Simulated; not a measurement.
## Bi4Se3 stretched along one axis: stress

Cell: an entry of the Crystallography Open Database (COD) whose atoms were relaxed with PBE, the cell held.

```yaml
crystal:
  lattice:
    - [2.13500, 1.23264, 13.33333]
    - [-2.13500, 1.23264, 13.33333]
    - [0.00000, -2.46529, 13.33333]
  atoms:
    - { symbol: Bi, position: [0.14461, 0.14461, 0.14461] }
    - { symbol: Bi, position: [0.85539, 0.85539, 0.85539] }
    - { symbol: Bi, position: [0.28726, 0.28726, 0.28726] }
    - { symbol: Bi, position: [0.71274, 0.71274, 0.71274] }
    - { symbol: Se, position: [0.41771, 0.41771, 0.41771] }
    - { symbol: Se, position: [0.58229, 0.58229, 0.58229] }
    - { symbol: Se, position: [0.00000, 0.00000, 0.00000] }
```

Atom numbers follow the list; atoms alike are taken as one site, whose name carries the number of the first.

Method: Kohn–Sham DFT, PBE, plane waves and PAW, scalar-relativistic, 420 eV cutoff, Γ-centred 13×13×13 k-points, Fermi–Dirac smearing 0.05 eV.

The cell is stretched along z (the third Cartesian axis of the run's cell), x and y held, and the ions relax again each time. Tension counts as positive.

| strain along z (%) | stress along z (GPa) | stress along x (GPa) |
| --- | --- | --- |
| -3 | ? | ? |
| -2 | -3.0 | -2.7 |
| -1 | -2.4 | -2.3 |
| 0 | -1.9 | -2.0 |
| +1 | -1.4 | -1.7 |

Task: Estimate the row at -3 % from the others.

Result: stress along z (GPa): -3.6; stress along x (GPa): -3.2. Worked: parabolas through the other 4 rows give -3.6 and -3.1 GPa at -3 %. Their slopes at zero strain are 49 GPa (the stiffness along z) and 33 GPa (the coupling of z to x). They hold at this cell, where the calculated pressure is 2.0 GPa, and with no gap in the run.

All values belong to this cell and structure model.

Time and hardware: 5 timed runs behind this (inputs of 7 atoms) took 3.3 to 5.5 min of wall time each (median 3.6 min), on one thread of Intel Xeon 6975P-C (Granite Rapids). Launch command: `dft run input.yaml --threads 1 --pin off --max-ram 3072MiB --backend cpu --events-out ev --progress --plain --runs-dir out`. The hosts were shared, so the times are rough. The program was a development build.
